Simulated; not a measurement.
A (001) slab of Cu$_{3}$Sn (Pmmn (No. 59)), 18 planes, outer planes Sn (top) and Sn (bottom), with 24 atoms (Cu18Sn6) in a surface cell of A = 23.857 Å², as cut from the bulk:

```yaml
crystal:
  lattice:
    - [4.30316, 0.00000, 0.00000]
    - [0.00000, 5.54399, 0.00000]
    - [0.00000, 0.00000, 28.22227]
  atoms:
    - { symbol: Sn, position: [0.00000, 0.00000, 0.26575] }
    - { symbol: Cu, position: [0.00000, 0.50000, 0.27517] }
    - { symbol: Cu, position: [0.50000, 0.25424, 0.29951] }
    - { symbol: Cu, position: [0.50000, 0.74576, 0.29951] }
    - { symbol: Cu, position: [0.00000, 0.75424, 0.35271] }
    - { symbol: Cu, position: [0.00000, 0.24576, 0.35271] }
    - { symbol: Cu, position: [0.50000, 0.00000, 0.37705] }
    - { symbol: Sn, position: [0.50000, 0.50000, 0.38647] }
    - { symbol: Sn, position: [0.00000, 0.00000, 0.43964] }
    - { symbol: Cu, position: [0.00000, 0.50000, 0.44906] }
    - { symbol: Cu, position: [0.50000, 0.25424, 0.47340] }
    - { symbol: Cu, position: [0.50000, 0.74576, 0.47340] }
    - { symbol: Cu, position: [0.00000, 0.75424, 0.52660] }
    - { symbol: Cu, position: [0.00000, 0.24576, 0.52660] }
    - { symbol: Cu, position: [0.50000, 0.00000, 0.55094] }
    - { symbol: Sn, position: [0.50000, 0.50000, 0.56036] }
    - { symbol: Sn, position: [0.00000, 0.00000, 0.61353] }
    - { symbol: Cu, position: [0.00000, 0.50000, 0.62295] }
    - { symbol: Cu, position: [0.50000, 0.25424, 0.64729] }
    - { symbol: Cu, position: [0.50000, 0.74576, 0.64729] }
    - { symbol: Cu, position: [0.00000, 0.75424, 0.70049] }
    - { symbol: Cu, position: [0.00000, 0.24576, 0.70049] }
    - { symbol: Cu, position: [0.50000, 0.00000, 0.72483] }
    - { symbol: Sn, position: [0.50000, 0.50000, 0.73425] }
```

Theory: DFT PBE, scalar-relativistic, plane waves, PAW. Cutoff 420 eV; k points 8×6×1 on the computed 24-atom cell (Γ-centred); Gaussian smearing, width 0.10 eV; no spin polarisation.

Against the same 24 atoms in the bulk, the slab as cut lies 2.332 eV higher and the relaxed slab 2.225 eV higher.

Question: Work out the surface energy before and after relaxation.

Answer: The slab has two faces, so γ = (E_slab − N·E_bulk)/(2A), the mean of both. As cut: 2.332/(2 × 23.857) = 0.0489 eV/Å², and 1 eV/Å² = 16.02 J/m², so γ = 0.78 J/m². Relaxed: 2.225/(2 × 23.857) = 0.0466 eV/Å² = 0.75 J/m². Relaxation recovers 5 % of the cost of cutting.

Question: What is the ideal work of this cut, per area?

Answer: Griffith's ideal work is 2γ: 1.57 J/m² if the new faces stay rigid, 1.49 J/m² if they relax. Other cuts parallel to this plane can cost less. One thickness was run, 18 planes, so γ can still shift with it.

Wall time of the runs, where recorded: PBE single point (2 runs, 8 to 24 atoms), 4.5 to 64 s each; PBE relaxation (24 atoms), 3.9 min. They ran on 4 threads of AMD EPYC 9R45 (Zen 5). Launch command: `dft run input.yaml --threads 4 --pin off --max-ram 10240MiB --backend cpu --events-out ev --progress --plain --runs-dir out`. Each time covers all that its run computed. The hosts were shared, and the program was a development build.
